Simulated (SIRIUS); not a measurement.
# SnS: equation of state with LDA

The system is SnS.

```
Sn S
1.0
     0.00000    2.90000    2.90000
     2.90000    0.00000    2.90000
     2.90000    2.90000    0.00000
Sn S
1 1
Direct
  0.50000 0.50000 0.50000
  0.00000 0.00000 0.00000
```

Measurements of this composition are mostly on another form, of space group No. 62.

```
Program                                     : SIRIUS 7.12.0
Task                                        : equation of state
Functional                                  : LDA
Potentials or basis                         : all-electron FP-LAPW
Cutoff                                      : 158 eV
Basis                                       : apw+lo standard
k mesh                                      : 8 × 8 × 8
Occupations                                 : fermi-dirac, width 0.05 eV
Spin                                        : no spin polarisation
Muffin tin radii                            : S 2.29, Sn 2.54 bohr
Basis cutoff (gk_cutoff)                    : 3.41 1/bohr
Cutoff of density and potential (pw_cutoff) : 20 1/bohr
lmax of the basis                           : 10
lmax of density and potential               : 8
Valence relativity                          : iora
Core states                                 : S 1s2s, Sn 1s2s2p3s3p3d
Local orbitals (radial functions)           : S 11, Sn 14
Smallest sphere radius times basis cutoff   : 7.81
```

```yaml
Equilibrium_volume: 23.03 Å³/atom
Bulk_modulus: 67 GPa
Pressure_derivative_of_the_bulk_modulus: 4.4
```

Energy against volume, from the lowest point:
| volume (Å³/atom) | energy (meV/atom) |
| --- | --- |
| 22.926 | 0.00 |
| 23.413 | 1.14 |
| 23.901 | 6.39 |
| 24.389 | 14.92 |
| 24.877 | 26.92 |
| 25.365 | 41.57 |
| 25.852 | 58.77 |

All runs of the series together: 5.9 min on 1 thread of Arm Neoverse V1 (shared host).

LDA usually gives volumes a few per cent too small. Zero-point motion and thermal expansion aren't in these numbers.
